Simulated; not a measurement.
# GaP: the effect of functional

GaP:

```
CELL_PARAMETERS angstrom
1.98112 1.14380 6.55694
-1.98112 1.14380 6.55694
0.00000 -2.28760 6.55694
ATOMIC_POSITIONS crystal
Ga 0.56463 0.56463 0.56463
Ga 0.43537 0.43537 0.43537
P 0.94261 0.94261 0.94261
P 0.05739 0.05739 0.05739
```

Measurements of this composition are mostly on another form, of space group No. 216.

The cell isn't the ideal one: volume scaled by 1.06.

Alike in all runs:

```yaml
Program: an electronic-structure code
Task: single point
Potentials_or_basis: all-electron LAPW, scalar-relativistic
Cutoff: 271 eV (chosen from the basis error)
Basis_error_allowed: 0.002 eV/atom
k_mesh: 8 × 8 × 8
Occupations: fermi-dirac, width 0.05 eV
Spin: no spin polarisation
```

Question: One run gave: gap on the mesh 0.70 eV; pressure -6.2 GPa; largest force 0.04 eV/Å. Which functional did it use?
A. r2SCAN
B. LDA
C. PBEsol

Answer: C.

```tsv
functional	gap on the mesh (eV)	pressure (GPa)	largest force (eV/Å)
LDA	0.66	-7.9	0.02
PBEsol	0.70	-6.2	0.04
r2SCAN	1.03	-5.9	0.08
```

A k mesh can miss the band edges.

Runs at the PBE level aren't shown here.

Wall-clock times with 4 atoms in the input: LDA single point, 21 s; PBEsol single point, 23 s; r2SCAN single point, 24 s. They ran on 2 threads of Arm Neoverse V2. Each time covers all that its run computed. The hosts were shared with other jobs. The program was a development build.
